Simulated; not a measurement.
Runs of the program on CaF2 (Fluorite). The structure is cubic, space group Fm-3m (No. 225). The conventional cell has a = 5.462 Å, b = 5.462 Å, c = 5.462 Å, α = 90.00°, β = 90.00°, γ = 90.00°. Ca (site symmetry m-3m) is surrounded by 8 F at 2.37 Å. Around F (site symmetry -43m) lie 4 Ca at 2.37 Å.

| task | level | cell | cutoff (eV) | smearing | points for each segment of the path | gap on the mesh (eV) | pressure (GPa) |
| --- | --- | --- | --- | --- | --- | --- | --- |
| single point | PBE | as given | 420 | gaussian 0.015 eV | - | 7.30 | 2.2 |
| band structure | r2SCAN | as given | 500 | fermi-dirac 0.05 eV | 14 | (a) | -1.1 |
| single point | PBE | as given | 420 | gaussian 0.022 eV | - | 7.30 | 2.2 |
| single point | PBE | as given | 420 | gaussian 0.025 eV | - | 7.30 | 2.2 |
| single point | PBE | as given | 420 | gaussian 0.012 eV | - | 7.30 | 2.2 |
| single point | PBE | as given | 420 | gaussian 0.027 eV | - | 7.30 | 2.2 |
| relaxation of cell and atoms | RPBE | relaxed | 420 | fermi-dirac 0.05 eV | - | 7.17 | 0.0 |
| single point | PBE | as given | 420 | gaussian 0.024 eV | - | 7.30 | 2.2 |

Alike in all rows: potentials or basis built-in PAW; no spin polarisation; k mesh 8 × 8 × 8.

**Question.** Estimate the missing entries.

**Answer.** (a) 7.96.

Caveats: the PAW data sets come from PBE, with cores solved anew for the run's functional, which leaves a small shift of forces and pressure (some runs); the plane-wave basis is chosen anew once the cell has moved, so the energies of steps on either side of that aren't comparable (some runs).

A k mesh can miss the band edges.

Wall time of the runs with 3 atoms in the input: PBE single point (6 runs), 0.62 to 0.85 s each; r2SCAN band structure, 3.4 s; RPBE cell relaxation, 3.6 s. They ran on 2 threads of Arm Neoverse V2. Launch command: `dft run input.yaml --threads 2 --pin off --max-ram 5632MiB --backend cpu --events-out ev --progress --plain --runs-dir out`. Each time covers all that its run computed. The hosts were shared, so the times are rough. The program was a development build.
